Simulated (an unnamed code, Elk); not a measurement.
Files that Elk wrote for ZnSe, in atomic units. Method: DFT, PBE, all-electron APW+lo, Dirac cores, scalar-relativistic bands in Elk 11.2.3 with local patches.

```
CELL_PARAMETERS angstrom
0.00000 2.83380 2.83380
2.83380 0.00000 2.83380
2.83380 2.83380 0.00000
ATOMIC_POSITIONS crystal
Zn 0.00000 0.00000 0.00000
Se 0.75000 0.75000 0.75000
```

The cell is COD entry 9008857, as deposited and not checked against the literature; nothing was relaxed.

The runs use a Γ-centred 7×7×7 k mesh, Fermi–Dirac smearing of 0.0272 eV, R·Kmax = 8 on the mean sphere radius, lmax = 10, no spin polarisation; the unnamed code's LAPW agrees with Elk's plain run of this crystal within 0.15 eV in the gap (where the two part, Elk's levels and gaps are left out).

EVALCORE.OUT

```
Species :    1 (Zn), atom :    1
 n =  1, l =  0, k =  1 :   -349.6933411    
 n =  2, l =  0, k =  1 :   -42.26880828    
 n =  2, l =  1, k =  1 :   -37.18929614    
 n =  2, l =  1, k =  2 :   -36.31191965    
 n =  3, l =  0, k =  1 :   -4.463100269    
Species :    2 (Se), atom :    1
 n =  1, l =  0, k =  1 :   -459.0359429    
 n =  2, l =  0, k =  1 :   -58.66860547    
 n =  2, l =  1, k =  1 :   -52.59236160    
 n =  2, l =  1, k =  2 :   -51.05767317    
 n =  3, l =  0, k =  1 :   -7.475262379    
 n =  3, l =  1, k =  1 :   -5.397601264    
 n =  3, l =  1, k =  2 :   -5.181823179
```

LINENGY.OUT

```
Species : 1 (Zn), atom : 1
 APW functions :
  l = 0, energy derivative = 0 :   0.1500000000    
  l = 1, energy derivative = 0 :   0.1500000000    
  l = 2, energy derivative = 0 :   0.1500000000    
  l = 3, energy derivative = 0 :   0.1500000000    
  l = 4, energy derivative = 0 :   0.1500000000    
  l = 5, energy derivative = 0 :   0.1500000000    
  l = 6, energy derivative = 0 :   0.1500000000    
  l = 7, energy derivative = 0 :   0.1500000000    
  l = 8, energy derivative = 0 :   0.1500000000    
  l = 9, energy derivative = 0 :   0.1500000000    
  l = 10, energy derivative = 0 :   0.1500000000    
 local-orbital functions :
  l.o. = 1, l = 0, energy derivative = 0 :   0.1500000000    
  l.o. = 1, l = 0, energy derivative = 1 :   0.1500000000    
  l.o. = 2, l = 1, energy derivative = 0 :   0.1500000000    
  l.o. = 2, l = 1, energy derivative = 1 :   0.1500000000    
  l.o. = 3, l = 2, energy derivative = 0 :   0.1500000000    
  l.o. = 3, l = 2, energy derivative = 1 :   0.1500000000    
  l.o. = 4, l = 1, energy derivative = 0 :   0.1500000000    
  l.o. = 4, l = 1, energy derivative = 0 :   -2.778754439    
  l.o. = 5, l = 2, energy derivative = 0 :   0.1500000000    
  l.o. = 5, l = 2, energy derivative = 0 :  -0.7354188139E-01
  l.o. = 6, l = 2, energy derivative = 0 :   0.1500000000    
  l.o. = 6, l = 2, energy derivative = 1 :   0.1500000000    
  l.o. = 6, l = 2, energy derivative = 2 :   0.1500000000    
Species : 2 (Se), atom : 1
 APW functions :
  l = 0, energy derivative = 0 :   0.1500000000    
  l = 1, energy derivative = 0 :   0.1500000000    
  l = 2, energy derivative = 0 :   0.1500000000    
  l = 3, energy derivative = 0 :   0.1500000000    
  l = 4, energy derivative = 0 :   0.1500000000    
  l = 5, energy derivative = 0 :   0.1500000000    
  l = 6, energy derivative = 0 :   0.1500000000    
  l = 7, energy derivative = 0 :   0.1500000000    
  l = 8, energy derivative = 0 :   0.1500000000    
  l = 9, energy derivative = 0 :   0.1500000000    
  l = 10, energy derivative = 0 :   0.1500000000    
 local-orbital functions :
  l.o. = 1, l = 0, energy derivative = 0 :   0.1500000000    
  l.o. = 1, l = 0, energy derivative = 1 :   0.1500000000    
  l.o. = 2, l = 1, energy derivative = 0 :   0.1500000000    
  l.o. = 2, l = 1, energy derivative = 1 :   0.1500000000    
  l.o. = 3, l = 2, energy derivative = 0 :   0.1500000000    
  l.o. = 3, l = 2, energy derivative = 1 :   0.1500000000    
  l.o. = 4, l = 2, energy derivative = 0 :   0.1500000000    
  l.o. = 4, l = 2, energy derivative = 0 :   -1.583642643    
  l.o. = 5, l = 0, energy derivative = 0 :   0.1500000000    
  l.o. = 5, l = 0, energy derivative = 0 :  -0.6937522475E-02
  l.o. = 6, l = 2, energy derivative = 0 :   0.1500000000    
  l.o. = 6, l = 2, energy derivative = 1 :   0.1500000000    
  l.o. = 6, l = 2, energy derivative = 2 :   0.1500000000
```

(1) The reference level, the valence-band top, lies at 0.13801 Ha. How far below it, in eV, is the 2s level of the first atom?

## Answers

(1) 1153.9 eV.

Wall times with 2 atoms in the input: unnamed code, 39 s, on one thread (processor not recorded). The unnamed code was a development build.
